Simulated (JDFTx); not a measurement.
Wanted: the native input for a JDFTx 1.7.0 (patched build) run.

```
Task                                    : single point
Functional                              : PBEsol
Potentials or basis                     : PseudoDojo-SR-PBEsol-0.4.1-standard
Cutoff                                  : 952 eV
Density cutoff                          : 7619 eV
k mesh                                  : 7 × 7 × 4
Occupations                             : fermi-dirac, width 0.05 eV
Spin                                    : no spin polarisation
Bands                                   : 25
Density cutoff over wavefunction cutoff : 8
Max SCF steps                           : 100
SCF threshold on the energy             : 1e-09 Ha
Solver of the electrons                 : scf
Further solve for the empty bands       : yes
```

Crystal: InP.

```
In P
1.0
     4.16811    0.00000    0.00000
    -2.08406    3.60969    0.00000
     0.00000    0.00000    6.83999
In P
2 2
Cartesian
  0.0000 2.4065 0.0013
  2.0841 1.2032 3.4213
  0.0000 2.4065 2.5637
  2.0841 1.2032 5.9837
```

Measurements of this composition are mostly on another form, of space group No. 216.

One way to write it, as run:

InP.in

```
lattice Hexagonal 7.8765875919 12.9257079275
coords-type Lattice
ion In     0.3333333333     0.6666666667     0.0001962500 1
ion In     0.6666666667     0.3333333333     0.5001962500 1
ion P      0.3333333333     0.6666666667     0.3748047500 1
ion P      0.6666666667     0.3333333333     0.8748047500 1

ion-species pseudo/In.upf
ion-species pseudo/P.upf
elec-cutoff 35 280
elec-ex-corr gga-PBEsol
kpoint-folding 7 7 4
elec-smearing Fermi 0.0018374661
elec-n-bands 25
electronic-SCF nIterations 100 energyDiffThreshold 1e-09
electronic-minimize nIterations 30 energyDiffThreshold 1e-7
converge-empty-states yes
forces-output-coords Cartesian

dump-name run.$VAR
dump End Ecomponents EigStats BandEigs Kpoints Forces Stress ElecDensity
```

Potentials or basis: PseudoDojo-SR-PBEsol-0.4.1-standard.

Command:

```console
$ jdftx -c 1 -i InP.in -o InP.out
```

It gave:

```json
{
  "Pressure": "-0.8 GPa",
  "Band gap on the k mesh": "0.55 eV, direct",
  "Loewdin charges": "In +0.29; P -0.26 e"
}
```

Caveat: the empty levels aren't tightly converged; spin-orbit coupling is left out, which moves the levels of the heavy elements.

It took 5.9 min on 1 thread of Arm Neoverse V1, on a shared host, peak memory 0.33 GiB.
